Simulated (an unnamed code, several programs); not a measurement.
Al2Os (I4/mmm) from a database of computed structures, relaxed with PBE in the unnamed code (plane waves, PAW): the symmetry is I4/mmm (No. 139, tetragonal); a = 3.183 Å, c = 8.343 Å in the conventional setting, 14.09 Å³ an atom. Al has 5 Os at 2.62–2.82 Å and 5 Al at 2.69–2.70 Å; Os has 10 Al at 2.62–2.82 Å. The cell was then scaled with its shape and fractional coordinates held, which makes it stiffer than a relaxed compression. Calculated for a static, non-magnetic cell.

```csv
V (Å³/atom),E (meV/atom)
13.240,34.13
13.663,8.08
14.085,0.00
14.930,27.46
```

(1) Pass a cubic E = c₀ + c₁u + c₂u² + c₃u³, with u = V − 13.979 Å³, through these points.

(2) Where is the minimum, and what bulk modulus follows?

(3) Predict the energy and the pressure at the withheld volume, 14.508 Å³.

Answers

(1) c₀ = 0.49, c₁ = -9.282, c₂ = 44.909, c₃ = -5.5979 (meV and Å³).

(2) dE/du = 0 at u = +0.105, so V₀ = 14.08 Å³. B = V₀ d²E/dV² = 14.08 × (2c₂ + 6c₃u) = 14.08 × 86.277 = 1215 meV/Å³, and 1 meV/Å³ is 0.16022 GPa: 195 GPa. A third-order Birch-Murnaghan fit to all five points gives 14.09 Å³ and 193 GPa.

(3) With u = +0.529: E ≈ 7.32 meV and P = −dE/dV ≈ -5.37 GPa. The run gives 7.22 meV and, from its stress, -5.34 GPa.

Time and hardware: 5 of the runs behind this (PBE single point; inputs of 3 atoms) needed 1.8 to 2 s of wall time each (median 1.8 s), on 2 threads of Arm Neoverse V1. Launch command: `dft run input.yaml --threads 2 --pin off --max-ram 2764MiB --backend cpu --events-out ev --progress --plain --runs-dir out`. The hosts were shared, so the times are rough. The unnamed code was a development build.
